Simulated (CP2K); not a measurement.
SiO2:

```
Si O
1.0
     4.91656    0.00000    0.00000
    -2.45828    4.25786    0.00000
     0.00000    0.00000    5.43163
Si O
3 6
Direct
  0.46880 0.00000 0.66667
  0.53120 0.53120 0.00000
  0.00000 0.46880 0.33333
  0.73144 0.14454 0.45218
  0.85546 0.58690 0.11885
  0.41310 0.26856 0.78551
  0.26856 0.41310 0.21449
  0.58690 0.85546 0.88115
  0.14454 0.73144 0.54782
```

The cell comes from a database or a generator and needn't be the stable form of this composition.

Base run:

```yaml
Program: CP2K 2026.2
Functional: vdW-DF-cx
Potentials_or_basis: POTENTIAL_UZH Si GTH-PBE-q4, O GTH-PBE-q6; DZVP-MOLOPT-PBE-GTH basis
Density_cutoff: 11565 eV
k_mesh: 5 × 5 × 4
Occupations: fermi-dirac, width 0.05 eV
Spin: no spin polarisation
```

Its results: band gap on the k mesh 6.54 eV, indirect (least direct gap 6.85 eV); pressure 4.2 GPa; largest force 0.418 eV/Å.

Q: The run is repeated on the same cell with these changes: functional from vdW-DF-cx to BLYP. What comes out?

A: Band gap on the k mesh 6.63 eV, indirect (least direct gap 6.93 eV); pressure 6.6 GPa; largest force 0.256 eV/Å.

Caveats: the potentials were made for another functional, which shifts forces and pressure; an odd mesh through Γ misses points on the zone boundary, where band edges often lie; the basis of atomic orbitals isn't converged, which shifts pressures, moduli and gaps.

Not every run made on this cell is shown here.

Wall times with 9 atoms in the input: vdW-DF-cx single point, 2 min; BLYP single point, 2.2 min. They ran on one thread of Intel Xeon 6975P-C (Granite Rapids). Launch command: `OMP_NUM_THREADS=1 cp2k.psmp -i sio2_scf.inp -o sio2_scf.out`. Each time covers all that its run computed. The hosts were shared with other jobs.
